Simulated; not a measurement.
Crystal: CaF2.

```
CELL_PARAMETERS angstrom
3.53250 0.00000 0.00000
0.00000 4.16744 0.00000
0.00000 0.00000 5.97778
ATOMIC_POSITIONS crystal
Ca 0.00000 0.85503 0.20191
Ca 0.00000 0.14497 0.70191
F 0.50000 0.91036 0.48008
F 0.00000 0.36682 0.35101
F 0.00000 0.63318 0.85101
F 0.50000 0.08964 0.98008
```

The cell comes from a database or a generator and needn't be the stable form of this composition.

- Program: an electronic-structure code
- Task: single point
- Functional: PBE
- Potentials or basis: built-in PAW
- Cutoff: 420 eV (not typed: the program's choice for these potentials)
- k mesh: 8 × 7 × 5
- Occupations: fermi-dirac, width 0.05 eV
- Spin: no spin polarisation

On this cell: pressure -0.1 GPa; largest force 0.035 eV/Å; band gap on the k mesh 6.28 eV, indirect (least direct gap 6.65 eV).

The same run follows on a disturbed copy (atoms moved at random, drawn with an rms of 0.05 Å):

```
CELL_PARAMETERS angstrom
3.53250 0.00000 0.00000
0.00000 4.16744 0.00000
0.00000 0.00000 5.97778
ATOMIC_POSITIONS crystal
Ca 0.98084 0.84459 0.19287
Ca 0.99351 0.14605 0.70092
F 0.50353 0.92554 0.47802
F 0.00322 0.36315 0.34860
F 0.99869 0.63005 0.85143
F 0.50362 0.09702 0.97436
```

Problem. What changes?

Solution. The energy moves by +5.8 meV/atom; pressure 0.2 GPa; largest force 0.553 eV/Å; band gap on the k mesh 6.19 eV, indirect (least direct gap 6.51 eV).

Forces on the atoms (eV/Å):
```
Ca   0.103  0.244  0.485
Ca   0.101 -0.052 -0.282
F   -0.085 -0.239 -0.020
F   -0.015  0.117 -0.093
F    0.021  0.093 -0.126
F   -0.125 -0.163  0.036
```

Stress tensor (GPa, compression positive):
```
 0.41 -0.12  0.00
-0.12  0.07 -0.42
 0.00 -0.42  0.06
```

Caveats: odd divisions of the mesh miss points on the zone boundary, where band edges often lie, so the gap on the mesh can be too wide.

A k mesh can miss the band edges.

Time and hardware: of two timed runs behind this (PBE single point; inputs of 6 atoms), the shorter took 9.2 s of wall time and the longer 15 s, on 2 threads of Arm Neoverse V1. Launch command: `dft run input.yaml --threads 2 --pin off --max-ram 5120MiB --backend cpu --events-out ev --progress --plain --runs-dir out`. The hosts were shared with other jobs. The program was a development build.
